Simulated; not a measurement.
Computed with an electronic-structure code, DFT PBE, scalar-relativistic, plane waves, PAW. Settings: cutoff 420 eV, Γ-centred meshes spaced at most about 0.3 Å⁻¹, and about 0.25 Å⁻¹ or finer for metals (2π included), Gaussian smearing. Spin is collinear in cells that carry moments; the others ran without spin or lost their moments.

Temperature and zero-point effects are left out.

Two relaxed structures of CoSi:

A. (no moments)

```
Co Si
1.0
     4.83126    0.00000    0.00000
    -2.41563    4.18399    0.00000
     0.00000    0.00000    3.73356
Co Si
3 3
Direct
  0.00000 0.50000 0.00000
  0.50000 0.50000 0.00000
  0.50000 0.00000 0.00000
  0.66667 0.33333 0.50000
  0.33333 0.66667 0.50000
  0.00000 0.00000 0.00000
```

B. (parallel moments up to 0.6 μB)

```
Si Co
1.0
     2.78541    0.00000    0.00000
     0.00000    2.78541    0.00000
     0.00000    0.00000    2.78541
Si Co
1 1
Direct
  0.50000 0.50000 0.50000
  0.00000 0.00000 0.00000
```

Task: Which is lower in energy, and by how much?

Result: A is lower, by 35 meV/atom. A has the CoSn type, space group P6/mmm (No. 191), 12.6 Å³/atom and no gap on its mesh; B has the caesium chloride type, space group Pm-3m (No. 221), 10.8 Å³/atom and no gap. Counting Si atoms around Co (those within 1.25 times the shortest such distance or 1.15 times the sum of covalent radii), A has Co 6 and B has Co 8. Their magnetic states differ too. The lower one is the more open, so pressure narrows the difference. In A, Co is surrounded by 6 Si at 2.33–2.42 Å and 4 Co at 2.42 Å; around Si on a site of symmetry -6m2 lie 6 Co at 2.33 Å and 3 Si at 2.79 Å; Si on a site of symmetry 6/mmm is surrounded by 6 Co at 2.42 Å. In B, Si is surrounded by 8 Co at 2.41 Å and 6 Si at 2.79 Å; Co has 8 Si at 2.41 Å and 6 Co at 2.79 Å. Origin: A, invented; B, reached from a Materials Project cell. The lowest form computed isn't among them: it has the FeSi (B20) type, space group P2_13 (No. 198), 10.9 Å³/atom, is reached from a cell as deposited in COD and lies 171 meV/atom below the best shown.

A magnetic state wasn't ruled out in cells without spin, among them P6/mmm. Another magnetic order may lie lower. Cells relaxed within their symmetry can be saddle points. Some candidate types were left out of the draw beforehand, so a known form may be missing.
